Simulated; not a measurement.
# GeP: response to a displaced atom

GeP is deformed so: atom 1 (Ge) moved by (0.000, 0.000, 0.080) Å. What stress and forces result, by LAPW and PAW?

Method: DFT PBE, scalar-relativistic.

2 further runs of the same task are left out: 2 that didn't finish.

## 1. Starting point

It takes space group I4mm (No. 107, tetragonal). Conventional cell: a = 3.544 Å, b = 3.544 Å, c = 5.581 Å, α = 90.00°, β = 90.00°, γ = 90.00°. Ge (site symmetry 4mm) is surrounded by 5 P at 2.38 to 2.54 Å. P (site symmetry 4mm) is surrounded by 5 Ge at 2.38 to 2.54 Å.

Structure file:

```cif
data_structure
_symmetry_space_group_name_H-M 'P 1'
_symmetry_Int_Tables_number 1
_cell_length_a 3.7506
_cell_length_b 3.7506
_cell_length_c 3.7506
_cell_angle_alpha 123.612
_cell_angle_beta 123.612
_cell_angle_gamma 83.850
_cell_volume 35.05
loop_
_atom_site_label
_atom_site_type_symbol
_atom_site_fract_x
_atom_site_fract_y
_atom_site_fract_z
_atom_site_occupancy
Ge1 Ge 0.00000 0.00000 0.00000 1
P1 P 0.42700 0.42700 0.00000 1
```

Atoms are numbered in the order of the input: Ge1, P2.

## 2. The deformed structure

Space group I4mm before, I4mm after.

## 3. Full-potential LAPW

input.yaml

```yaml
crystal:
  lattice:
    - [-1.772, 1.772, 2.7905]
    - [1.772, -1.772, 2.7905]
    - [1.772, 1.772, -2.7905]
  atoms:
    - { symbol: Ge, position: [0.0143343487, 0.0143343487, 0.0] }
    - { symbol: P, position: [0.427, 0.427, 0.0] }
kpoints:
  mp_grid: { grid: [14, 14, 16] }
scf:
  occupations: { method: fermi_dirac, width: 0.03 }
hamiltonian:
  xc: pbe
  pseudopotentials: { kind: all_electron, lapw: { basis_error: 0.001 } }
output:
  forces: true
  stress: true
  eigenvalues: true
```

The program printed, cut to the lines that bear on the results:

```text
Warning: crystal.symmetry: narrowed to the stabiliser of the k-point mesh — unitary ops 8 → 2; excluded 6 operations that carry a point of the 14×14×16 mesh (shift [0, 0, 0]) off the mesh (the run samples exactly the mesh kpoints.mp_grid names, as under crystal.symmetry.detect: false, and [...]
LAPW: plane waves up to 8.777 Å⁻¹, error target 1.0e-3 eV per atom; small_component_spin mean_spin; P in spheres of 1.041 Å, 13 of its electrons in bands, Dirac shells []; Ge in spheres of 1.262 Å, 22 of its electrons in bands, Dirac shells []
[...]
Pseudopotentials: kind: all_electron
Pseudopotential: Ge, LAPW, valence charge 22, Koelling and Harmon's equation, gaussian nucleus
Pseudopotential: P, LAPW, valence charge 13, Koelling and Harmon's equation, gaussian nucleus
Functional definition: PBE
[...]
Crystal: 2 atoms, lattice volume = 35.049 Å³
Basis set: ecut = 293.51447564625624 eV, 379 PW (Γ), FFT grids on a1+a3, a2+a3, a3, exchange–correlation at level 2
Bands: 22, of which v1, the nominal top of the filled ones, is band 18 counted from 1 (17 counted from 0)
Symmetry: 2 space group operations
k-points: 849 of 3136 (time reversal used)
[...]
SCF iter   1: F=—  HF=-66425.251068 eV  |F-HF|=—  |Δ(HF+E_count)|=         —  Δρ=2.97e-2  dr2=3.42e-1  ethr=9.73e-4  ⟨swp⟩=2.0  Hψ=122810  notcnv=0
[...]
the basis was enlarged: its passes take 120.6 KiB over the memory plan, 1 of 1 planned eigensolver slots
[...]
SCF iter   9: F=-66425.168211 eV  HF=-66425.168211 eV  |F-HF|=3.55e-9  |Δ(HF+E_count)|=   2.26e-8  Δρ=4.79e-6  dr2=7.21e-9  ethr=4.74e-10  ⟨swp⟩=2.2  Hψ=50076  notcnv=0
[...]
SCF converged after 9 iterations
Free energy (F): -66425.168211 eV
[...]
E sigma→0 (E₀):  -66425.167626 eV
Entropy (-TS):   -0.001170 eV (-0.585 meV/atom)
Fermi energy:    11.695084 eV
[...]
--- Forces (eV/Å), atoms counted from 1 ---
  atom   1  Ge     0.00197029     0.00197029    -0.76303019
  atom   2  P     -0.00197031    -0.00197031     0.76302924
[...]
--- Stress (GPa, compression-positive) ---
        1.623415      -0.048094       0.048091
       -0.048094       1.623415       0.048091
        0.048091       0.048091       9.935334
  P = ⅓ Tr σ = 4.3941 GPa (43.941 kbar)
--- Band table (eV; the first three rows and the last of 849) ---
  k-point 0: bands = ["-157.0037", "-152.1929", "-107.4934", "-107.4928", "-107.4780", "-99.3310", "-99.3307", "-99.3103", "-13.1073", "-13.1017", "-13.1009", "-13.0836", "-13.0834", "-2.8702", "10.3400", "10.4664", "10.4676", "10.6060", "15.8393", "15.9567", "15.9574", "17.1592"]
[...]
```

Wall time 2.3 min (1 thread, shared host).

Result: pressure 4.39 GPa; no gap; largest force 0.763 eV/Å.

## 4. PAW on the default files

input.yaml: that of step 3 with these lines changed.

```diff
@@ -14,3 +14,3 @@
   xc: pbe
-  pseudopotentials: { kind: all_electron, lapw: { basis_error: 0.001 } }
+  pseudopotentials: { kind: paw }
 output:
@@ -19 +19,2 @@
   eigenvalues: true
+  efg: { contact_densities: true }
```

The program printed, cut to the lines that bear on the results:

```text
Warning: crystal.symmetry: narrowed to the stabiliser of the k-point mesh — unitary ops 8 → 2; excluded 6 operations that carry a point of the 14×14×16 mesh (shift [0, 0, 0]) off the mesh (the run samples exactly the mesh kpoints.mp_grid names, as under crystal.symmetry.detect: false, and [...]
Pseudopotentials: kind: paw
Pseudopotential: Ge, paw, valence charge 14, recommended cutoff 420 eV (normal)
Pseudopotential: P, paw, valence charge 5, recommended cutoff 420 eV (normal)
[... 1 set-up line as earlier in the session ...]
[...]
Crystal: 2 atoms, lattice volume = 35.049 Å³
Basis set: ecut = 420 eV, 673 PW (Γ), exchange–correlation on 54×54×54 points (8 copies of the dense FFT grid, shifted against one another)
Bands: 14, of which v1, the nominal top of the filled ones, is band 10 counted from 1 (9 counted from 0)
[... 1 set-up line as earlier in the session ...]
k-points: 849 of 3136 (time reversal used)
[...]
Free energy (F): -5050.547092 eV
[...]
E sigma→0 (E₀):  -5050.546508 eV
Entropy (-TS):   -0.001169 eV (-0.584 meV/atom)
Fermi energy:    10.225919 eV
[...]
--- Forces (eV/Å), atoms counted from 1 ---
  atom   1  Ge     0.00200156     0.00200156    -0.76677987
  atom   2  P     -0.00200163    -0.00200163     0.76678228
[...]
--- Stress (GPa, compression-positive) ---
        1.594877      -0.048448       0.048504
       -0.048448       1.594877       0.048504
        0.048504       0.048504       9.947565
  P = ⅓ Tr σ = 4.3791 GPa (43.791 kbar)
--- PAW observables at the nuclei: V_zz in 10²¹ V/m², potentials from the cell's mean, atoms counted from 1 ---
  atom   1  Ge V_zz =    -5.885727   η = 0.0134   by run symmetry: allowed
            electrostatic potential = -4323.153975 V   contact ρ = 210266.483106 e/Å³
  atom   2  P  V_zz =    -2.034676   η = 0.0413   by run symmetry: allowed
            electrostatic potential = -1496.685184 V   contact ρ = 16024.420607 e/Å³
--- Band table (eV; the first three rows and the last of 849) ---
  k-point 0: bands = ["-14.5613", "-14.5557", "-14.5557", "-14.5371", "-14.5369", "-4.3390", "8.8732", "8.9968", "8.9980", "9.1359", "14.3679", "14.4859", "14.4866", "15.6895"]
[...]
```

Run time: 20 s. Hardware: 1 thread, shared host.

Read from it: pressure 4.38 GPa; no gap; largest force 0.767 eV/Å; Vzz Ge1 -5.9, P2 -2.0 (10²¹ V/m²).

## 5. Stress and forces compared

Stress (GPa, compression positive):

| method | xx | yy | zz | yz | xz | xy |
| --- | --- | --- | --- | --- | --- | --- |
| LAPW | 1.62 | 1.62 | 9.94 | 0.05 | 0.05 | -0.05 |
| PAW | 1.59 | 1.59 | 9.95 | 0.05 | 0.05 | -0.05 |

Forces (eV/Å):

| atom | LAPW x | LAPW y | LAPW z | PAW x | PAW y | PAW z |
| --- | --- | --- | --- | --- | --- | --- |
| Ge1 | 0.002 | 0.002 | -0.763 | 0.002 | 0.002 | -0.767 |
| P2 | -0.002 | -0.002 | 0.763 | -0.002 | -0.002 | 0.767 |

| method | pressure (GPa) | largest force (eV/Å) | Vzz Ge1 (10²¹ V/m²) | Vzz P2 (10²¹ V/m²) | SCF cycles, all passes | time |
| --- | --- | --- | --- | --- | --- | --- |
| LAPW | 4.39 | 0.763 | – | – | 9 | 2.3 min |
| PAW | 4.38 | 0.767 | -5.89 | -2.03 | 6 | 20 s |

## 6. Summary of results

| quantity | value |
| --- | --- |
| pressure | LAPW 4.39, PAW 4.38 GPa |
| largest shear or deviatoric stress (LAPW) | 5.54 GPa |
| force on Ge1 along the move | -0.763 eV/Å |

**Reading.** Ge1 feels a force against its move; no run of the undisplaced cell is shown, so any force that was there before is in it. No run of the undeformed cell stands beside it, so the pressure holds what the given cell had before the change. PAW: stress within 0.03 GPa of LAPW, forces within 4 meV/Å. The k mesh doesn't keep the crystal's whole symmetry, which leaves small spurious terms.
